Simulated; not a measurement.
# AlPt: further runs on the relaxed cell

An exercise on one series of results from a longer session: the logs are not shown, and one member is left open.

Method: DFT PBE, scalar-relativistic, plane waves, PAW.

1 further run of the same task is left out (set aside as unsound or not needed).

## The starting structure

Symmetry: Pm-3m, No. 221, cubic system. Conventional cell: a = 3.090 Å, b = 3.090 Å, c = 3.090 Å, α = 90.00°, β = 90.00°, γ = 90.00°. Al (site symmetry m-3m) has 8 Pt at 2.68 Å as nearest neighbours. Pt (site symmetry m-3m) is surrounded by 8 Al at 2.68 Å.

Structure file:

```
Al Pt
1.0
     3.09030    0.00000    0.00000
     0.00000    3.09030    0.00000
     0.00000    0.00000    3.09030
Al Pt
1 1
Direct
  0.00000 0.00000 0.00000
  0.50000 0.50000 0.50000
```

It goes back to an entry of the Materials Project, which need not be the stable form.

It is the result of an earlier relaxation at this level (volume 14.76 Å³/atom; gap on the mesh: none (metal)).

The first run:

input.yaml reads:

```yaml
crystal:
  lattice:
    - [3.0903019011, 0.0, 0.0]
    - [0.0, 3.0903019011, 0.0]
    - [0.0, 0.0, 3.0903019011]
  atoms:
    - { symbol: Al, position: [0.0, 0.0, 0.0] }
    - { symbol: Pt, position: [0.5, 0.5, 0.5] }
basis:
  ecutwfc: 420
kpoints:
  mp_grid: { grid: [14, 14, 14] }
hamiltonian:
  xc: pbesol
scf:
  occupations: { method: gaussian, width: 0.1 }
output:
  forces: true
  stress: true
  eigenvalues: true
relax:
  adjacent_minimum: "off"
  f_tol: 0.005
  max_steps: 50
  cell: { stress_tol: 0.05 }
```

The run is started by

```console
> dft run input.yaml --threads 1 --pin off --max-ram 2560MiB --backend cpu --events-out ev --progress --plain --runs-dir out
```

Steps of the session up to this table: The cell under PBEsol; The cell under PBE+D3(BJ); Relaxing with LDA; Relaxing with r2SCAN.

One of the session's tables, all rows but one given; the rest of the session is left out.

It belongs to the step «One structure, several functionals». 

| functional | a (Å) | b (Å) | c (Å) | volume (Å³/atom) |
| --- | --- | --- | --- | --- |
| PBE | 3.090 | 3.090 | 3.090 | 14.76 |
| PBEsol | 3.060 | 3.060 | 3.060 | 14.33 |
| PBE+D3(BJ) | 3.055 | 3.055 | 3.055 | 14.26 |
| LDA | 3.038 | 3.038 | 3.038 | 14.03 |
| r2SCAN | ? | ? | ? | ? |

Estimate the missing values for r2SCAN.

The run gave: a (Å): 3.066; b (Å): 3.066; c (Å): 3.066; volume (Å³/atom): 14.41. In the column «a (Å)» it lies between PBEsol (3.060) and PBE (3.090).

Wall time of the runs with 2 atoms in the input, where recorded: PBE cell relaxation, 8.7 s; LDA cell relaxation, 11 s; PBEsol cell relaxation, 11 s; PBE+D3(BJ) cell relaxation, 11 s; r2SCAN cell relaxation, 21 s. They ran on one thread of Intel Xeon Platinum 8488C (Sapphire Rapids). This isn't a like-for-like benchmark. The hosts were shared, so the times are rough. The program was a development build.
